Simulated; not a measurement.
The system is ThAs.

```
Th As
1.0
     0.00000    2.98600    2.98600
     2.98600    0.00000    2.98600
     2.98600    2.98600    0.00000
Th As
1 1
Direct
  0.00000 0.00000 0.00000
  0.50000 0.50000 0.50000
```

Base run:

- Program: an electronic-structure code
- Functional: PBEsol
- Potentials or basis: built-in PAW
- Cutoff: 420 eV (not typed: the program's choice for these potentials)
- k mesh: 8 × 8 × 8
- Occupations: fermi-dirac, width 0.05 eV
- Spin: no spin polarisation
- Hubbard terms: Th f U = 4 eV

Its results: band gap on the k mesh none (metal or under the smearing width); pressure 0.7 GPa.

**Question.** After a change of settings the same cell gave: band gap on the k mesh none (metal or under the smearing width); pressure 1.9 GPa. Which change was it?
A. functional from PBEsol to revPBE; hubbard terms from Th f U = 4 eV to none; hubbard projectors from ortho-atomic (the default) to none
B. hubbard terms from Th f U = 4 eV to Th f U = 8 eV
C. hubbard terms from Th f U = 4 eV to Th f U = 6 eV
D. hubbard terms from Th f U = 4 eV to none; hubbard projectors from ortho-atomic (the default) to none

**Answer.** C.

Caveats: the magnetic or orbital state may not be the lowest; spin-orbit coupling is left out, which moves the levels of the heavy elements; U without spin polarisation on a metal has little footing; the PAW data sets come from PBE, with cores solved anew for the run's functional, which leaves a small shift of forces and pressure; the U is typed as a test and isn't derived for this compound.

Runs at the PBE level aren't shown here.

Cost: 12 timed runs behind this (inputs of 2 atoms) took 3.2 to 6.2 s of wall time each (median 4.4 s), on 2 threads of AMD EPYC 7R43 (Zen 3). Among them: PBEsol band structure, 3.4 s; revPBE band structure, 4.4 s. Launch command: `dft run input.yaml --threads 2 --pin off --max-ram 5632MiB --backend cpu --events-out ev --progress --plain --runs-dir out`. Each time covers all that its run computed. The hosts were shared with other jobs. The program was a development build.
